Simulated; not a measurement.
Input and command of a calculation (plane waves; scalar-relativistic PAW potentials unless the input names others):

```yaml
crystal:
  lattice:
    - [2.9035873909, 0.0, 0.0]
    - [0.0, 5.2050894151, 0.0]
    - [0.0, 0.0, 27.6128994374]
  atoms:
    - { symbol: Ta, position: [0.0, 0.5, 0.307827145] }
    - { symbol: "N", position: [0.0, 0.0, 0.307827145] }
    - { symbol: Ta, position: [0.5, 0.0, 0.3622430129] }
    - { symbol: "N", position: [0.0, 0.25, 0.3894509469] }
    - { symbol: "N", position: [0.0, 0.75, 0.3894509469] }
    - { symbol: Ta, position: [0.5, 0.5, 0.4166588808] }
    - { symbol: Ta, position: [0.0005776166, 0.0, 0.4879655406] }
    - { symbol: "N", position: [0.0005900629, 0.5, 0.4720041899] }
    - { symbol: Ta, position: [0.5015995317, 0.5, 0.5260079743] }
    - { symbol: "N", position: [-0.0004307575, 0.7622203145, 0.552189935] }
    - { symbol: "N", position: [-0.0004307575, 0.2377796855, 0.552189935] }
    - { symbol: Ta, position: [0.4770446523, 0.0, 0.5885081535] }
    - { symbol: C, position: [0.0844516295, 0.0, 0.6467167996] }
    - { symbol: H, position: [-0.0208883142, 0.0, 0.6847456212] }
basis:
  ecutwfc: "20 eV"
kpoints:
  mp_grid: { grid: [10, 6, 1] }
hamiltonian:
  xc: pbesol
scf:
  occupations: { method: gaussian, width: 0.1 }
  max_iter: 100
output:
  forces: true
  eigenvalues: true
efield:
  axis: 3
  dipole_correction: true
  ramp_width: 0.04
```

```bash
dft run input.yaml --threads 2 --pin off --max-ram 5120MiB --backend cpu --events-out ev --progress --plain --runs-dir out
```

Abridged log:
```
Pseudopotentials: kind: paw
Pseudopotential: Ta, paw, valence charge 13, recommended cutoff 420 eV (normal)
Pseudopotential: N, paw, valence charge 5, recommended cutoff 420 eV (normal)
Pseudopotential: C, paw, valence charge 4, recommended cutoff 420 eV (normal)
Pseudopotential: H, paw, valence charge 1, recommended cutoff 420 eV (normal)
Functional definition: PBEsol
Crystal: 14 atoms, lattice volume = 417.326 Å³
Basis set: ecut = 20 eV, 69 PW (Γ), exchange–correlation on 16×16×90 points (8 copies of the dense FFT grid, shifted against one another)
Bands: 66, of which v1, the nominal top of the filled ones, is band 57 counted from 1 (56 counted from 0)
Symmetry: 2 space group operations
Space group: Pm (ITA 6), of the structure as read, at distance tolerance 7.5e-5 Å
k-points: 24 of 60 (time reversal used)
Initial density: superposition of atomic densities (neutral atoms: chi_scale 0, normalization atom), corrected by the library's trained network
Initial wavefunctions: pseudopotential atomic-orbital guess
Functional: x = pbesol(κ = 0.804, μ = 0.12345679), c = pbesol(β = 0.046)
SCF iter   1: F=—  HF=-59119.532847 eV  |F-HF|=—  |Δ(HF+E_count)|=         —  Δρ=5.86e-1  dr2=3.67e4  ethr=1.77e-3  p=0.095 e·Å  D=4.10e-2 V/Å  ΔV_dip=-1.13 eV  dr2_dipole=2.42e3  V_vac-E_F(+/−)=-9.25/-8.16 eV  ⟨swp⟩=1.0  Hψ=2022  notcnv=0
efield: sawtooth ramp at fractional position 0.9763 (placed from the atoms, in the widest stretch of the axis that holds none; the zero of the levels goes with the place), width 0.0400; the density the first Hamiltonian is built on has a dipole p = 0.095 e·Å; the dipole correction subtracts the counter field D = 4.10e-2 V/Å, which shifts the + side's vacuum level by -1.13 eV against the − side's; the planar-averaged density in the ramp window peaks in size at 5.6e-3 e/Å³
SCF iter   2: F=—  HF=-51078.727595 eV  |F-HF|=—  |Δ(HF+E_count)|=    8.04e3  Δρ=2.48e-1  dr2=3.06e4  ethr=1.77e-3  p=-3.322 e·Å  D=-1.44e0 V/Å  ΔV_dip=39.77 eV  dr2_dipole=1.89e4  V_vac-E_F(+/−)=14.30/-22.55 eV  ⟨swp⟩=8.2  Hψ=9317  notcnv=0  defer=34
SCF iter   3: F=—  HF=-41809.048190 eV  |F-HF|=—  |Δ(HF+E_count)|=    9.27e3  Δρ=1.77e-1  dr2=1.29e4  ethr=1.77e-3  p=-1.569 e·Å  D=-6.80e-1 V/Å  ΔV_dip=18.78 eV  dr2_dipole=1.48e3  V_vac-E_F(+/−)=1.74/-16.92 eV  ⟨swp⟩=6.9  Hψ=6608  notcnv=0  defer=37
SCF iter   4: F=—  HF=-35056.180684 eV  |F-HF|=—  |Δ(HF+E_count)|=    6.75e3  Δρ=1.35e-1  dr2=4.80e3  ethr=1.77e-3  p=0.012 e·Å  D=5.04e-3 V/Å  ΔV_dip=-0.14 eV  dr2_dipole=2.43e3  V_vac-E_F(+/−)=-4.12/-4.34 eV  ⟨swp⟩=7.8  Hψ=7312  notcnv=0  defer=23
SCF iter   5: F=—  HF=-32602.018436 eV  |F-HF|=—  |Δ(HF+E_count)|=    2.45e3  Δρ=6.61e-2  dr2=7.38e2  ethr=1.77e-3  p=0.078 e·Å  D=3.38e-2 V/Å  ΔV_dip=-0.93 eV  dr2_dipole=8.98e2  V_vac-E_F(+/−)=6.25/7.54 eV  ⟨swp⟩=7.1  Hψ=6101  notcnv=0  defer=36
SCF iter   6: F=—  HF=-32381.469091 eV  |F-HF|=—  |Δ(HF+E_count)|=    2.21e2  Δρ=3.52e-2  dr2=3.11e2  ethr=1.77e-3  p=3.453 e·Å  D=1.50e0 V/Å  ΔV_dip=-41.34 eV  dr2_dipole=8.65e2  V_vac-E_F(+/−)=19.11/59.65 eV  ⟨swp⟩=9.0  Hψ=4659  notcnv=0  defer=38
SCF iter   7: F=—  HF=-32331.982608 eV  |F-HF|=—  |Δ(HF+E_count)|=    4.95e1  Δρ=2.16e-2  dr2=1.83e2  ethr=1.77e-3  p=4.023 e·Å  D=1.74e0 V/Å  ΔV_dip=-48.17 eV  dr2_dipole=7.04e2  V_vac-E_F(+/−)=39.22/86.80 eV  ⟨swp⟩=6.7  Hψ=3353  notcnv=0  defer=45
SCF iter   8: F=—  HF=-32312.692198 eV  |F-HF|=—  |Δ(HF+E_count)|=    1.93e1  Δρ=1.88e-2  dr2=1.63e2  ethr=1.77e-3  p=2.889 e·Å  D=1.25e0 V/Å  ΔV_dip=-34.59 eV  dr2_dipole=5.80e2  V_vac-E_F(+/−)=51.69/87.40 eV  ⟨swp⟩=3.4  Hψ=2405  notcnv=0  defer=45
SCF iter   9: F=—  HF=-32290.840213 eV  |F-HF|=—  |Δ(HF+E_count)|=    2.19e1  Δρ=1.65e-2  dr2=1.26e2  ethr=1.77e-3  p=1.344 e·Å  D=5.83e-1 V/Å  ΔV_dip=-16.09 eV  dr2_dipole=3.98e2  V_vac-E_F(+/−)=60.28/78.86 eV  ⟨swp⟩=3.6  Hψ=2514  notcnv=0  defer=41
SCF iter  10: F=—  HF=-32243.020179 eV  |F-HF|=—  |Δ(HF+E_count)|=    4.78e1  Δρ=6.36e-3  dr2=7.16e0  ethr=1.77e-3  p=-4.652 e·Å  D=-2.02e0 V/Å  ΔV_dip=55.70 eV  dr2_dipole=1.06e0  V_vac-E_F(+/−)=102.19/54.08 eV  ⟨swp⟩=5.7  Hψ=4728  notcnv=0  defer=42
SCF iter  11: F=—  HF=-32239.660991 eV  |F-HF|=—  |Δ(HF+E_count)|=    3.36e0  Δρ=1.45e-3  dr2=1.95e-1  ethr=1.77e-3  p=-3.807 e·Å  D=-1.65e0 V/Å  ΔV_dip=45.58 eV  dr2_dipole=6.25e-3  V_vac-E_F(+/−)=96.23/57.05 eV  ⟨swp⟩=3.2  Hψ=2182  notcnv=0  defer=41
SCF iter  12: F=—  HF=-32239.503495 eV  |F-HF|=—  |Δ(HF+E_count)|=   1.57e-1  Δρ=1.94e-4  dr2=1.04e-2  ethr=1.73e-4  p=-3.633 e·Å  D=-1.58e0 V/Å  ΔV_dip=43.50 eV  dr2_dipole=2.78e-2  V_vac-E_F(+/−)=93.64/56.38 eV  ⟨swp⟩=2.1  Hψ=2028  notcnv=0  defer=40
SCF iter  13: F=—  HF=-32239.500363 eV  |F-HF|=—  |Δ(HF+E_count)|=   3.13e-3  Δρ=6.19e-5  dr2=5.53e-4  ethr=9.21e-6  p=-3.605 e·Å  D=-1.56e0 V/Å  ΔV_dip=43.16 eV  dr2_dipole=1.41e-3  V_vac-E_F(+/−)=93.47/56.53 eV  ⟨swp⟩=1.9  Hψ=1756  notcnv=0  defer=40
SCF iter  14: F=—  HF=-32239.500179 eV  |F-HF|=—  |Δ(HF+E_count)|=   1.84e-4  Δρ=4.39e-6  dr2=3.02e-6  ethr=4.90e-7  p=-3.597 e·Å  D=-1.56e0 V/Å  ΔV_dip=43.06 eV  dr2_dipole=5.04e-6  V_vac-E_F(+/−)=93.39/56.55 eV  ⟨swp⟩=2.2  Hψ=1848  notcnv=0  defer=40
SCF iter  15: F=—  HF=-32234.225106 eV  |F-HF|=—  |Δ(HF+E_count)|=    5.28e0  Δρ=1.25e-6  dr2=3.01e-7  ethr=2.68e-9  p=-3.597 e·Å  D=-1.56e0 V/Å  ΔV_dip=43.07 eV  dr2_dipole=9.24e-7  V_vac-E_F(+/−)=93.39/56.55 eV  ⟨swp⟩=2.5  Hψ=1981  notcnv=0  defer=52
SCF iter  16: F=-32234.225106 eV  HF=-32234.225106 eV  |F-HF|=4.27e-8  |Δ(HF+E_count)|=   1.06e-7  Δρ=2.54e-7  dr2=1.08e-8  ethr=8.85e-11  p=-3.597 e·Å  D=-1.56e0 V/Å  ΔV_dip=43.07 eV  dr2_dipole=3.21e-8  V_vac-E_F(+/−)=93.39/56.55 eV  ⟨swp⟩=9.5  Hψ=5537  notcnv=0
SCF 1 converged in 16 iterations: F = -32234.225106 eV  dr2 = 1.08e-8
SCF converged after 16 iterations
Free energy (F): -32234.225106 eV
Harris-Foulkes:  -32234.225106 eV  (|F-HF|=4.27e-8)
Internal energy: -32234.222514 eV  (E = F + TS)
E sigma→0 (E₀):  -32234.223810 eV
Entropy (-TS):   -0.002592 eV (-0.185 meV/atom)
Fermi energy:    475.551807 eV
Dipole field:    D = -1.559441 V/Å  (p = -3.596519 e·Å, saw-weighted, corrected)
Work function:   Φ+ = 93.3888 eV (in doubt: plateau slope 9.6e0 eV/Å)   Φ− = 56.5545 eV (in doubt: plateau slope 7.2e0 eV/Å)
Levels:          The Fermi level and band energies are counted from a zero that moves with the ramp; work functions are not
Vacuum region:   at the solve's end the planar-averaged density reaches 3.58e-2 e/Å³ inside the ramp window [0.9401, 0.0525] (bound 1e-5 e/Å³)
--- Forces (eV/Å), atoms counted from 1 ---
  atom   1  Ta    -0.00460502     0.00000000 -3232.55040301
  atom   2  N      0.00003157     0.00000000 -1390.41679201
  atom   3  Ta     0.00187165     0.00000000 -2140.71446849
  atom   4  N     -0.01280899   -29.63649783  -549.73721942
  atom   5  N     -0.01280899    29.63649783  -549.73721942
  atom   6  Ta     0.20642344     0.00000000  -849.87128792
  atom   7  Ta    -1.04745432     0.00000000   496.91129011
  atom   8  N      0.18725943     0.00000000   127.89301073
  atom   9  Ta    -0.66790218     0.00000000  1808.58764544
  atom  10  N     -7.18012121   -69.83143425   963.42585823
  atom  11  N     -7.18012121    69.83143425   963.42585823
  atom  12  Ta    40.78079871     0.00000000  3079.35056848
  atom  13  C    -14.13573936     0.00000000  1044.15709013
  atom  14  H    -10.93271641     0.00000000   245.64078436
```

Question: Find the fault.

Answer: The fault is a cutoff far too low (basis.ecutwfc: 420 → "20 eV", the first being the value of the sound run). Setting it back cures it. The log, from which this was withheld above, says: «Warning: basis.ecutwfc = 20 eV is below the records' recommended 420 eV, and the density's cutoff is lower with it unless basis.ecutrho_ratio is high enough to keep the records' density cutoff: compare with a run at a higher cutoff» «WARN: efield: at this solve's end the planar-averaged density reaches 3.58e-2 e/Å³ inside the ramp window [0.9401, 0.0525] (bound 1e-5 e/Å³); the window's nearer edge stands 7.05 Å from this solve's nearest atom along the axis. Its work functions, free energy, forces, stress, dipole, levels and responses can be off …» The run converged all the same, with an energy at zero smearing 2081.6 eV/atom above the reference's, largest force 3232.550 eV/Å, no gap on the mesh, so convergence alone doesn't show that an input is right. A reference run on usual settings, whose relaxation ended at this geometry, converged, and the end of its own relaxation has largest force 2.545 eV/Å (on an atom or along a direction that it held fixed), no gap on the mesh.

Time: 3.2 s on 2 threads of Arm Neoverse V2 (shared host), peak memory 0.27 GiB.